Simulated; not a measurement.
**Li4Bi2O5: 17O NMR of the central transition**

Cell: a Materials Project structure (computed, not necessarily an observed phase).

```cif
data_Li4Bi2O5
_symmetry_space_group_name_H-M 'P-1'
_symmetry_Int_Tables_number 2
_cell_length_a 5.5408
_cell_length_b 7.6911
_cell_length_c 7.9807
_cell_angle_alpha 89.288
_cell_angle_beta 70.482
_cell_angle_gamma 71.856
loop_
_atom_site_label
_atom_site_type_symbol
_atom_site_symmetry_multiplicity
_atom_site_Wyckoff_symbol
_atom_site_fract_x
_atom_site_fract_y
_atom_site_fract_z
Li1 Li 2 i 0.3270 0.1888 0.5288
Li2 Li 2 i 0.1355 0.0105 0.3447
Li3 Li 2 i 0.1409 0.6464 0.6620
Li4 Li 2 i 0.1099 0.3284 0.9869
Bi9 Bi 2 i 0.3466 0.8770 0.8788
Bi10 Bi 2 i 0.3151 0.5993 0.2476
O13 O 2 i 0.9706 0.4834 0.8221
O14 O 2 i 0.4840 0.3539 0.3581
O15 O 2 i 0.4677 0.0564 0.7024
O16 O 2 i 0.0419 0.7838 0.4680
O17 O 2 i 0.9559 0.8834 0.8737
```

One atom of each set is listed.

Computed with an electronic-structure code: DFT, PBE, plane waves and PAW, scalar-relativistic, 420 eV cutoff, Γ-centred 5×3×3 k-points, Fermi–Dirac smearing 0.02 eV.

17O has I = 5/2 and Q = -25.58 mb (Pyykkö 2018); at 16.4 T its Larmor frequency is ν₀ = 94.7 MHz. Only the quadrupole interaction is simulated: positions count from each site's isotropic chemical shift, and J coupling is left out, as are shift anisotropy and dipolar coupling, which fast spinning averages.

Question: What does the 17O spectrum (fast magic-angle spinning) show for each site?

Answer: 

| site | first shell | C_Q (MHz) | η | P_Q (MHz) | δ_QIS (ppm) | breadth (kHz) |
| --- | --- | --- | --- | --- | --- | --- |
| O13 | 3 Li at 1.95–2.00 Å, 1 Bi at 2.11 Å; also 1 Li at 2.96 Å | -4.40 | 0.09 | 4.41 | -13.0 | 2.71 |
| O14 | 2 Li at 2.02–2.03 Å, 2 Bi at 2.15–2.34 Å; also 1 Li at 2.99 Å | -4.10 | 0.88 | 4.60 | -14.1 | 3.00 |
| O15 | 3 Li at 1.94–2.37 Å, 1 Bi at 2.06 Å; also 1 Li at 2.83 Å, 1 Bi at 3.31 Å | -5.28 | 0.16 | 5.30 | -18.8 | 3.99 |
| O16 | 4 Li at 1.95–2.11 Å, 1 Bi at 2.08 Å | -5.20 | 0.29 | 5.27 | -18.6 | 4.03 |
| O17 | 3 Li at 2.02–2.23 Å, 2 Bi at 2.16–2.46 Å | -3.93 | 0.33 | 4.00 | -10.7 | 2.34 |

δ_QIS = −(ν_Q²/30ν₀²)[I(I+1) − 3/4](1 + η²/3) × 10⁶ ppm with ν_Q = 3|C_Q|/[2I(2I−1)]; it falls as 1/B₀² in ppm, and the breadth as 1/B₀ in kHz.

At O13, O15 and O16 V_zz points along its one bond to Bi (within 6°) in each case.

Without spin–orbit coupling the gradients at and beside Bi can be off by some per cent, at some sites by more.

Cost: the run behind this (22 atoms in its input) needed 77 s on one thread of Intel Xeon Platinum 8259CL (Skylake/Cascade Lake), with a peak memory of 0.92 GiB. The command was `dft run input.yaml --threads 1 --pin off --max-ram 2560MiB --backend cpu --events-out ev --progress --plain --runs-dir out`. The host was shared, and the program was a development build.
